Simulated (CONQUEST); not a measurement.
SnTe:

```
Te Sn
1.0
     4.45597    0.00000    0.00000
     0.00000    4.45597    0.00000
     0.00000    0.00000    6.30170
Te Sn
2 2
Direct
  0.00000 0.00000 0.50000
  0.50000 0.50000 0.00000
  0.00000 0.00000 0.00000
  0.50000 0.50000 0.50000
```

```yaml
Program: CONQUEST 1.3
Task: single point
Functional: PBE
Potentials_or_basis: PseudoDojo NC PBE, SZ, grid cutoff 120 Ha
k_mesh: 6 × 6 × 4
Occupations: fermi-dirac, width 0.05 eV
Spin: no spin polarisation
```

On this cell: pressure 7.7 GPa; largest force zero by symmetry; band gap on the k mesh none (metal or under the smearing width).

The same run follows on a disturbed copy (atoms moved at random, drawn with an rms of 0.05 Å):

```
Te Sn
1.0
     4.45597    0.00000    0.00000
     0.00000    4.45597    0.00000
     0.00000    0.00000    6.30170
Te Sn
2 2
Direct
  0.00817 0.00814 0.50228
  0.50818 0.50814 0.00228
  0.49335 0.50671 0.49688
  0.99335 0.00671 0.99688
```

What changes?

The energy (extrapolated to zero smearing) moves by +1.3 meV/atom; pressure 7.8 GPa; largest force 0.111 eV/Å; band gap on the k mesh 0.10 eV.

Forces on the atoms (eV/Å):
```
Te  -0.084  0.001 -0.055
Te  -0.084  0.001 -0.055
Sn   0.092  0.007  0.061
Sn   0.092  0.007  0.061
```

The forces don't sum to zero, so they hold noise of the program's grid.

Caveats: the atomic basis is small; the basis of atomic orbitals isn't converged, which shifts pressures, moduli and gaps; the run breaks the cell's symmetry a little (some runs); spin-orbit coupling is left out, which moves the levels of the heavy elements (some runs).

A k mesh can miss the band edges.

Time and hardware: of two timed runs behind this (PBE single point), the shorter needed 25 s of wall time and the longer 28 s, on one thread of Intel Xeon Platinum 8259CL (Skylake/Cascade Lake). Launch command: `Conquest`. The hosts were shared, so the times are rough.
